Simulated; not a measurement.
Level of theory: DFT PBE, scalar-relativistic, plane waves, PAW. Settings: cutoff 420 eV, Γ-centred meshes spaced at most about 0.3 Å⁻¹, and about 0.25 Å⁻¹ or finer for metals (2π included), Gaussian smearing. No spin polarisation.

These are static total energies at zero pressure.

Two forms of ZnAs2 were relaxed alike.

A.

Space group P4/mmm (No. 123). a = 3.988 Å, b = 3.988 Å, c = 3.833 Å, α = 90.00°, β = 90.00°, γ = 90.00°
| atom | site | symmetry | x | y | z |
| --- | --- | --- | --- | --- | --- |
| Zn | 1d | 4/mmm | 0.5000 | 0.5000 | 0.5000 |
| As | 2f | mmm. | 0.0000 | 0.5000 | 0.0000 |

B.

Space group C2/c (No. 15). a = 7.375 Å, b = 7.391 Å, c = 5.535 Å, α = 90.00°, β = 131.18°, γ = 90.00°
| atom | site | symmetry | x | y | z |
| --- | --- | --- | --- | --- | --- |
| Zn | 4e | 2 | 0.5000 | 0.1290 | 0.7500 |
| As | 8f | 1 | 0.1683 | 0.8666 | 0.5683 |

Question: Which is lower in energy, and by how much?

Answer: B is lower, by 106 meV/atom. A has space group P4/mmm (No. 123), 20.3 Å³/atom and no gap on its mesh; B has space group C2/c (No. 15), 18.9 Å³/atom and no gap. Counting As atoms around Zn (those within 1.25 times the shortest such distance or 1.15 times the sum of covalent radii), A has Zn 8 and B has Zn 6. B holds As–As pairs (shortest 2.49 Å); in A the shortest As–As distance is 2.82 Å, near bonding range too. The denser one is the lower, and pressure would at first widen the difference. Even the lower one lies +0.09 eV/atom against the reference forms of the elements (uncorrected), so neither is stable at this level. Origin: A, invented; B, invented, then shaken at random and relaxed again. The lowest form computed isn't among them: it has space group P2_1/c (No. 14), 24.2 Å³/atom, is reached from a Materials Project cell and lies 250 meV/atom below the best shown.

Cells relaxed within their symmetry can be saddle points. Some structure types and database cells were kept out of the candidates from the start, so a known form may be missing.
